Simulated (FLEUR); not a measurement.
Runs of FLEUR MaX-R8.1 (later development tree) on ScF3. It takes space group Pm-3m (No. 221, cubic). Conventional cell: a = 4.012 Å, b = 4.012 Å, c = 4.012 Å, α = 90.00°, β = 90.00°, γ = 90.00°. Sc (site symmetry m-3m) is surrounded by 6 F at 2.01 Å. F (site symmetry 4/mmm) has 2 Sc at 2.01 Å as nearest neighbours. 

| task | level | k mesh | gmax | muffin-tin radii | max iterations | mixing factor | mixer | kmax | mesh quality | gap on the mesh (eV) | V0 of scaled cells (Å³/atom) | B0 (GPa) |
| --- | --- | --- | --- | --- | --- | --- | --- | --- | --- | --- | --- | --- |
| band structure | LDA exchange alone (X-alpha) | 7 × 7 × 7 | 14.3 1/bohr | Sc 1.99, F 1.52 bohr | 60 | 0.05 | Anderson | 4.61 1/bohr | not flagged | 6.26 | - | - |
| equation of state | LDA (von Barth-Hedin) | 7 × 7 × 7 | 14.7 1/bohr | Sc 1.93, F 1.48 bohr | - | - | - | 4.73 1/bohr | not flagged | - | 15.61 | 103 |
| equation of state | LDA exchange alone (X-alpha) | 7 × 7 × 7 | 14.7 1/bohr | Sc 1.93, F 1.48 bohr | - | - | - | 4.73 1/bohr | not flagged | - | 16.31 | (c) |
| equation of state | PBEsol | 7 × 7 × 7 | 14.7 1/bohr | Sc 1.93, F 1.48 bohr | - | - | - | 4.73 1/bohr | not flagged | - | 16.24 | (b) |
| band structure | PBEsol | 7 × 7 × 7 | 14.3 1/bohr | Sc 1.99, F 1.52 bohr | 60 | 0.05 | Anderson | 4.61 1/bohr | not flagged | 6.31 | - | - |
| band structure | LDA (von Barth-Hedin) | 7 × 7 × 7 | 14.3 1/bohr | Sc 1.99, F 1.52 bohr | 60 | 0.05 | Anderson | 4.61 1/bohr | not flagged | 6.23 | - | - |
| single point | HSE06 | 3 × 3 × 3 | 14.3 1/bohr | Sc 1.99, F 1.52 bohr | 30 | 0.05 | Anderson | 4.61 1/bohr | coarse | (a) | - | - |

Alike in all rows: potentials or basis all-electron, FLAPW; no spin polarisation; cell as given; smearing fermi-dirac 0.05 eV.

Question: Fill in the values left out.

Answer: (a) 9.02; (b) 96; (c) 97.

Caveats: some runs use coarse meshes; the plane-wave cutoff is short for the semicore states, which can make moduli rough (some runs); core states are solved in the semilocal potential (some runs); an odd mesh through Γ misses points on the zone boundary, where band edges often lie (some runs).

The runs were made with more than one version of the program.

Runs at the PBE level aren't shown here.

Cost: 4 of the runs behind this (FLEUR; inputs of 4 atoms) needed 35 s to 6 min of wall time each, on 1 to 2 threads of various AMD EPYC and Intel Xeon processors. Of these: Xalpha band structure, 35 s on one thread; PBEsol band structure, 61 s on one thread; HSE06 single point, 6 min on 2 threads. Launch command of the longest: `inpgen -f crystal.txt -profile fastHighL; OMP_NUM_THREADS=2 fleur -warn_only`. This isn't a like-for-like benchmark. The hosts were shared with other jobs.
